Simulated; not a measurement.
# NbGa3: how the settings move a single-point run

Question: which choices in the input matter for NbGa3?

Program: an electronic-structure code. Level of theory: reference: DFT, PBE, all-electron PAW with datasets made for the crystal, scalar-relativistic. These are calculated values, not measurements.

## (1) Starting point

It takes space group I4/mmm (No. 139, tetragonal). Conventional cell: a = 3.793 Å, b = 3.793 Å, c = 8.705 Å, α = 90.00°, β = 90.00°, γ = 90.00°. Nb (site symmetry 4/mmm) is surrounded by 12 Ga at 2.68 to 2.89 Å. Ga (site symmetry 4/mmm) has 4 Nb at 2.68 Å and 8 Ga at 2.89 Å as nearest neighbours. Around Ga (site symmetry -4m2) lie 8 Ga at 2.68 to 2.89 Å and 4 Nb at 2.89 Å.

Coordinates:

```
Nb Ga
1.0
    -1.89650    1.89650    4.35245
     1.89650   -1.89650    4.35245
     1.89650    1.89650   -4.35245
Nb Ga
1 3
Cartesian
  0.0000 0.0000 0.0000
  0.0000 0.0000 4.3525
  0.0000 1.8965 2.1762
  1.8965 0.0000 2.1762
```

## (2) Baseline

Input file input.yaml:

```yaml
crystal:
  lattice:
    - [-1.8965, 1.8965, 4.35245]
    - [1.8965, -1.8965, 4.35245]
    - [1.8965, 1.8965, -4.35245]
  atoms:
    - { symbol: Nb, position: [0.0, 0.0, 0.0] }
    - { symbol: Ga, position: [0.5, 0.5, 0.0] }
    - { symbol: Ga, position: [0.75, 0.25, 0.5] }
    - { symbol: Ga, position: [0.25, 0.75, 0.5] }
kpoints:
  mp_grid: { grid: [14, 14, 14] }
  band_path:
    path:
      - [0.0, 0.0, 0.0]
      - [0.0, 0.0, 0.5]
      - [0.25, 0.25, 0.25]
      - [0.0, 0.5, 0.0]
      - [0.0, 0.0, 0.0]
      - [0.5, 0.5, -0.5]
      - [0.2974655067, 0.7025344933, -0.2974655067]
      - [-0.2974655067, 0.2974655067, 0.2974655067]
      - [0.0, 0.0, 0.0]
    npoints: 8
scf:
  occupations: { method: fermi_dirac, width: 0.05 }
hamiltonian:
  xc: pbe
  pseudopotentials: { kind: all_electron, datasets: crystal }
output:
  forces: true
  stress: true
  eigenvalues: true
  efg: { contact_densities: true }
```

On the command line:

```
$ dft run input.yaml --threads 1 --pin off --max-ram 4096MiB --backend cpu --events-out ev --progress --plain --runs-dir out
```

## (3) Variant: dr2_threshold 1.0e-11

input.yaml: that of step 2 with these lines changed.

```diff
@@ -26,2 +26,3 @@
   occupations: { method: fermi_dirac, width: 0.05 }
+  convergence: { dr2_threshold: 1.0e-11 }
 hamiltonian:
```

## (4) Variant: occupations.method tetrahedron_uncorrected, width left out

input.yaml: that of step 2 with these lines changed.

```diff
@@ -25,3 +25,3 @@
 scf:
-  occupations: { method: fermi_dirac, width: 0.05 }
+  occupations: { method: tetrahedron_uncorrected }
 hamiltonian:
```

**Question.** What will these runs give? Wanted: for each run, ending; energy change; pressure; gap; force.

The runs gave:

| run | ending | energy change | pressure (GPa) | gap (eV) | force (eV/Å) | cycles | time |
| --- | --- | --- | --- | --- | --- | --- | --- |
| reference | converged | 0 | 3.6 | 0.00 | 0.00 | 13 | 2.2 min |
| 1: dr2_threshold 1.0e-11 | converged | 0.0 meV/atom | 3.6 | 0.00 | 0.00 | 14 | 2.2 min |
| 2: occupations.method tetrahedron_uncorrected, width left out | converged | +0.7 meV/atom (σ→0) | 3.7 | 0.00 | 0.00 | 13 | 2.2 min |

Residual by cycle in the longest SCF loop of each run; runs are numbered as in the table. The quantity is the density residual dr2, in eV.

| cycle | reference | run 1 | run 2 |
| --- | --- | --- | --- |
| 1 | 3.07 | 3.07 | 3.04 |
| 2 | 0.818 | 0.818 | 0.815 |
| 3 | 0.143 | 0.143 | 0.142 |
| 5 | 0.00302 | 0.00302 | 0.00318 |
| 6 | 5.9e-4 | 5.9e-4 | 7.0e-4 |
| 7 | 1.1e-5 | 1.1e-5 | 3.4e-5 |
| 8 | 2.6e-6 | 1.5e-6 | 3.6e-6 |
| 9 | 4.8e-7 | 4.9e-7 | 3.3e-7 |
| 10 | 4.3e-8 | 8.1e-8 | 1.6e-8 |
| 12 | 2.3e-7 | 1.5e-9 | 4.1e-8 |
| 13 | 3.6e-8 | 1.6e-10 | 1.9e-8 |
| 14 | - | 6.7e-12 | - |

What this shows: The pressure spans 3.6 to 3.7 GPa over the reference and the converged variants.

Cost: 3 timed runs behind this (inputs of 4 atoms) took 2.2 min of wall time each, on one thread of Arm Neoverse V1. The hosts were shared, so the times are rough. The program was a development build.
